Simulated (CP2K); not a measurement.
## HgS in CP2K: the effect of pseudo set

HgS:

```
Hg S
1.0
     3.94674    0.00000    0.00000
     1.97337    3.41798    0.00000
     1.97337    1.13933    3.22250
Hg S
1 1
Direct
  0.00000 0.00000 0.00000
  0.50000 0.50000 0.50000
```

Measurements of this composition are mostly on another form, of space group No. 152.

Alike in all runs:

```yaml
Program: CP2K 2026.2
Task: atomic charges
Functional: PBE
Density_cutoff: 6123 eV
k_mesh: 8 × 8 × 8
Occupations: fermi-dirac, width 0.05 eV
Spin: no spin polarisation
```

Task: One run gave: pressure -1.0 GPa. Which pseudo set did it use?
A. SCAN
B. PBE0
C. BLYP
D. PBE
E. PADE

Result: E.

```tsv
pseudo set	pressure (GPa)
PBE	0.3
PADE	-1.0
BLYP	0.4
SCAN	0.8
PBE0	1.0
```

Caveats: the basis of atomic orbitals isn't converged, which shifts pressures, moduli and gaps; the potentials were made for another functional, which shifts forces and pressure (some runs).

Time and hardware: 4 timed runs behind this (inputs of 2 atoms) took 21 s of wall time each, on one thread of Arm Neoverse V1. Launch command: `OMP_NUM_THREADS=1 cp2k.psmp -i hgs_charges.inp -o hgs_charges.out`. The hosts were shared with other jobs, which can slow a run.
